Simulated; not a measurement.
## CuCl: what changed settings do

The reference input for the program (plane-wave DFT with PAW):

```yaml
crystal:
  lattice:
    - [0.0, 2.555898, 2.555898]
    - [2.555898, 0.0, 2.555898]
    - [2.555898, 2.555898, 0.0]
  atoms:
    - { symbol: Cu, position: [0.0, 0.0, 0.0], spin: 1.0 }
    - { symbol: Cl, position: [0.5, 0.5, 0.5] }
basis:
  ecutwfc: 420
kpoints:
  mp_grid: { grid: [6, 6, 6] }
hamiltonian:
  xc: pbe
scf:
  occupations: { method: gaussian, width: 0.1 }
  lower_state_search: "off"
output:
  forces: true
  stress: true
  eigenvalues: true
  populations: true
magnetization:
  spin_polarized: true
```

Command:

```bash
dft run input.yaml --threads 1 --pin off --max-ram 1331MiB --backend cpu --events-out ev --progress --plain --runs-dir out
```

The run converges in 14 SCF iterations on 16 irreducible k-points: pressure 0.98 GPa, gap on the sampled k-points 0.31 eV, cell moment 0.00 μB. It warns that the starting moments were lost.

The inputs are trials, many of them unsound on purpose. Their numbers show the effect of the settings and aren't properties of the material. Each trial's input is given as a difference from the reference's; energies are extrapolated to zero smearing where there is one, and pressure is positive in compression.

Question: Trial 1:

```diff
 crystal:
   lattice:
-    - [0.0, 2.555898, 2.555898]
-    - [2.555898, 0.0, 2.555898]
-    - [2.555898, 2.555898, 0.0]
+    - [0.0, 1.8832017479, 1.8832017479]
+    - [1.8832017479, 0.0, 1.8832017479]
+    - [1.8832017479, 1.8832017479, 0.0]
   atoms:
-    - { symbol: Cu, position: [0.0, 0.0, 0.0], spin: 1.0 }
+    - { symbol: Cu, position: [0.0, 0.0, 0.0] }
 kpoints:
-  mp_grid: { grid: [6, 6, 6] }
+  mp_grid: { grid: [2, 2, 2] }
 scf:
-  occupations: { method: gaussian, width: 0.1 }
-  lower_state_search: "off"
+  occupations: { method: fermi_dirac, width: "300 K" }
+  max_iter: 60
 output:
-  populations: true
+temperature: 300
-magnetization:
-  spin_polarized: true
```

What happens?

Answer: The program refuses the input:

```text
Error: YAML parse error: error: line 22 column 1: unknown field `temperature`, expected one of crystal, accuracy, basis, kpoints, hamiltonian, magnetization, projection, total_charge, correlation, batch, efield, external_charges, scf, relax, neb, saddle, md, ramp, phonons, dielectric, real_time …
```

Next try, without the unknown key:

```diff
-temperature: 300
```

The run converges in 11 SCF iterations on 3 irreducible k-points: energy 9.16 eV per atom above the reference, pressure 611 GPa, no gap.

Question: Trial 2:

```diff
 crystal:
   atoms:
-    - { symbol: Cu, position: [0.0, 0.0, 0.0], spin: 1.0 }
+    - { symbol: Cu, position: [0.0, 0.0, 0.0] }
+  symmetry: { time_reversal: false }
 basis:
-  ecutwfc: 420
+  ecutwfc: high
 scf:
-  lower_state_search: "off"
+  max_iter: 77
 output:
-  populations: true
-magnetization:
-  spin_polarized: true
```

What happens?

Answer: The program refuses the input:

```text
Error: YAML parse error: error: line 11 column 12: expected `<number> [<unit>]`, got `high`
```

Next try, with these keys changed back:

```diff
 basis:
-  ecutwfc: high
+  ecutwfc: 420
```

The program refuses the input:

```text
Error: inconsistent input (crystal.symmetry.time_reversal, crystal.symmetry.detect): time_reversal: false is refused where crystal.symmetry.detect is not typed false — with detection left on, false cannot take time reversal from the run: detection, or the section that takes its place, decides whether it is kept …
```

Question: Trial 3:

```diff
 crystal:
   atoms:
-    - { symbol: Cu, position: [0.0, 0.0, 0.0], spin: 1.0 }
+    - { symbol: Cu, position: [0.0, 0.0, 0.0] }
 basis:
+  xc_grid: 1
 hamiltonian:
-  xc: pbe
+  xc: pbesol
 scf:
-  lower_state_search: "off"
 output:
-  populations: true
-magnetization:
-  spin_polarized: true
```

What does the program give?

Answer: The run converges in 7 SCF iterations on 16 irreducible k-points: pressure -4.05 GPa, gap on the sampled k-points 0.20 eV.

Question: Trial 4:

```diff
 crystal:
   atoms:
-    - { symbol: Cu, position: [0.0, 0.0, 0.0], spin: 1.0 }
+    - { symbol: Cu, position: [0.0, 0.0, 0.0] }
-basis:
-  ecutwfc: 420
+basis: {}
 kpoints:
-  mp_grid: { grid: [6, 6, 6] }
+  mp_grid: { grid: [2, 2, 2], shift: [0.5, 0.5, 0] }
 hamiltonian:
-  xc: pbe
+  xc: blyp
+  pseudopotentials: { kind: nc }
 scf:
-  occupations: { method: gaussian, width: 0.1 }
-  lower_state_search: "off"
+  occupations: { method: methfessel_paxton, width: 0.088 }
 output:
-  populations: true
+relax:
+  adjacent_minimum: "off"
+  f_tol: 0.03
+  max_steps: 5
+  cell: { p_target: 5 }
-magnetization:
-  spin_polarized: true
```

What happens?

Answer: It warns that the mesh lowers the symmetry. The run stops unconverged after 33 SCF iterations:

```text
Error: variable-cell relaxation did not converge after 5 steps: max|allowed force component| = 2.52e-29 eV/Å (threshold 3.0e-2), largest principal stress residual = 1.46e0 GPa on the free part of the cell (threshold 5.0e-2). Raise `relax.max_steps` over both its present limit and 5 …
```

Next try, with these keys changed back:

```diff
-relax:
-  adjacent_minimum: "off"
-  f_tol: 0.03
-  max_steps: 5
-  cell: { p_target: 5 }
```

The run converges in 8 SCF iterations on 3 irreducible k-points: at 1252 eV, the cutoff that these potentials take when none is typed, pressure 4.10 GPa, gap on the sampled k-points 2.87 eV. It warns that the mesh lowers the symmetry.

Question: Trial 5:

```diff
 crystal:
   atoms:
-    - { symbol: Cu, position: [0.0, 0.0, 0.0], spin: 1.0 }
+    - { symbol: Cu, position: [0.0, 0.0, 0.0] }
 basis:
-  ecutwfc: 420
+  ecutwfc: 210
 kpoints:
-  mp_grid: { grid: [6, 6, 6] }
+  mp_grid: { grid: [2, 2, 2], shift: [0.5, 0.5, 0.5] }
 scf:
-  occupations: { method: gaussian, width: 0.1 }
-  lower_state_search: "off"
+  occupations: { method: tetrahedron }
+  mixing: { algorithm: broyden, ndim: 20 }
+  max_iter: 87
 output:
-  populations: true
```

What does the program give?

Answer: The run converges in 9 SCF iterations on 2 irreducible k-points: energy 5.08 eV per atom above the reference, pressure 4.16 GPa (unreliable at so low a cutoff), gap on the sampled k-points 4.41 eV, cell moment 0.00 μB. It warns that the printed bands weren't solved further after the SCF; that the cutoff lies under the recommended one, 420 eV for these potentials; that no starting moments were given; that the state wasn't tested for a lower one; that the mesh lowers the symmetry; that forces and stress under tetrahedra may miss the energy's slope.

Question: Trial 6:

```diff
 crystal:
   atoms:
-    - { symbol: Cu, position: [0.0, 0.0, 0.0], spin: 1.0 }
+    - { symbol: Cu, position: [0.0, 0.0, 0.0] }
 basis:
-  ecutwfc: 420
+  ecutwfc: "39 Ry"
 kpoints:
-  mp_grid: { grid: [6, 6, 6] }
+  mp_grid: { grid: [6, 1, 1] }
 scf:
-  occupations: { method: gaussian, width: 0.1 }
-  lower_state_search: "off"
+  occupations: { method: tetrahedron_uncorrected }
 output:
-  populations: true
-magnetization:
-  spin_polarized: true
```

How does this run end?

Answer: The run converges in 8 SCF iterations on 4 irreducible k-points: energy 1.49 eV per atom above the reference, pressure 19.33 GPa, gap on the sampled k-points 0.62 eV. It warns that the printed bands weren't solved further after the SCF; that the mesh lowers the symmetry.

Question: Trial 7:

```diff
 crystal:
   atoms:
-    - { symbol: Cu, position: [0.0, 0.0, 0.0], spin: 1.0 }
+    - { symbol: Cu, position: [0.0, 0.0, 0.0] }
 scf:
-  occupations: { method: gaussian, width: 0.1 }
-  lower_state_search: "off"
+  occupations: { method: gaussian, width: 0.013 }
 output:
-  populations: true
-magnetization:
-  spin_polarized: true
```

How does this run end?

Answer: The run converges in 6 SCF iterations on 16 irreducible k-points: energy 0.03 meV per atom below the reference, pressure 0.97 GPa, gap on the sampled k-points 0.31 eV.

Question: Trial 8:

```diff
 crystal:
   atoms:
-    - { symbol: Cu, position: [0.0, 0.0, 0.0], spin: 1.0 }
+    - { symbol: Cu, position: [0.0, 0.0, 0.0] }
 basis:
+  precision: mixed
 kpoints:
-  mp_grid: { grid: [6, 6, 6] }
+  mp_grid: { grid: [2, 2, 2] }
 hamiltonian:
+  dispersion: none
 scf:
-  lower_state_search: "off"
+  n_extra_bands: 2
+  max_iter: 94
 output:
-  populations: true
 magnetization:
+  initial_magnetization: 2.0
```

What does the program give?

Answer: The program refuses the input:

```text
Error: YAML parse error: error: line 11 column 14: unknown variant `mixed`, expected one of auto, f64
```

Next try, with these keys changed back:

```diff
 basis:
-  precision: mixed
```

The run converges in 21 SCF iterations on 3 irreducible k-points: pressure 10.22 GPa, cell moment 0.00 μB. It warns that the bands leave little room for a larger moment; that the starting moments were lost.